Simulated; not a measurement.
What DFT gives for NbIr

```
CELL_PARAMETERS angstrom
4.00587 0.00000 0.00000
0.00000 4.00587 0.00000
0.00000 0.00000 3.83875
ATOMIC_POSITIONS crystal
Nb 0.00000 0.50000 0.50000
Nb 0.50000 0.00000 0.50000
Ir 0.50000 0.50000 0.00000
Ir 0.00000 0.00000 0.00000
```

The numbers come from plane-wave PAW DFT: r2SCAN, no spin polarisation, 500 eV, 8×8×9 Γ-centred k points, fermi-dirac occupations (width 0.1 eV). Nothing was relaxed.

Problem. Describe some of the short contacts.

Solution. Nb–Ir at 2.77 Å: least valence density 0.36 e/Å³ and ELF 0.26 there. Nb–Nb at 2.83 Å: least valence density 0.30 e/Å³ and ELF 0.27 there. Ir–Ir at 2.83 Å: least valence density 0.39 e/Å³ and ELF 0.40 there. Both are smooth PAW fields, read partly inside the augmentation spheres.

Problem. Give the Bader charges.

Solution. Bader charges in e: Nb +1.22, Ir -1.22. In the mean Nb gives up most and Ir takes most.

Problem. Is it stable against the elements?

Solution. -0.57 eV an atom against the elements' usual phases (free molecules for gases, crystals otherwise, with no correction for O₂ or N₂), so it is bound against them; other compounds may still compete. Relaxing would lower it.

Problem. Is the cell too large or too small?

Solution. The pressure is 8.4 GPa (compression positive), so with the atoms held at these fractions the cell would first expand.

Problem. What happens at the Fermi level?

Solution. It is a metal, with about 3.2 states/eV a cell as the mean within 0.25 eV of the Fermi level, mostly Nb d (58 %) and Ir d (29 %).

Origin: a database entry at a rescaled volume.

The run behind this (4 atoms in its input) took 83 s (wall time) on one thread (processor not recorded). The program was a development build.
